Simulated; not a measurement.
ZrN: how the free axis answers a strain

ZrN, P6_3/mmc, a = 3.163 Å, c = 5.440 Å. This isn't the usual stable structure of the compound. The program: PBEsol, PAW, 420 eV, Γ-centred 15×15×8 mesh on 4 atoms, Gaussian smearing 0.10 eV; no spin polarisation. Series: biaxial strain in the a-b plane, c and atoms relaxed; x is the strain in per cent. y is the change of c in per cent of 5.440 Å.

```tsv
x (%)	y (%)
-4.5	?
-3.0	1.64
-1.5	0.81
0.0	0.00
1.5	-0.67
3.0	-1.25
4.5	-1.75
```

Fit y = c1 x + c2 x² to the other rows, say what c1 measures, and predict the missing y.

Least squares on the rows shown. y = −0.4850 x + 0.02162 x². With no stress along c, c1 = −2C13/C33 = -0.485. At x = -4.5 the fit asked for gives 2.62 %. The run gave 2.54 %, so the fit is 0.08 % too high, 1.9 % of the span of the series, against an rms of 0.02 % on the fitted rows. The row lies outside the fitted range. With a term in x³ added, a fit to the same known rows predicts 2.62 %, no real gain.

Wall times with 4 atoms in the input, where recorded: PBEsol single point, 6.1 s; PBEsol cell relaxation (6 runs), 27 to 53 s each. They ran on one thread (processor not recorded). The times give a sense of scale, and aren't a controlled comparison. The program was a development build.
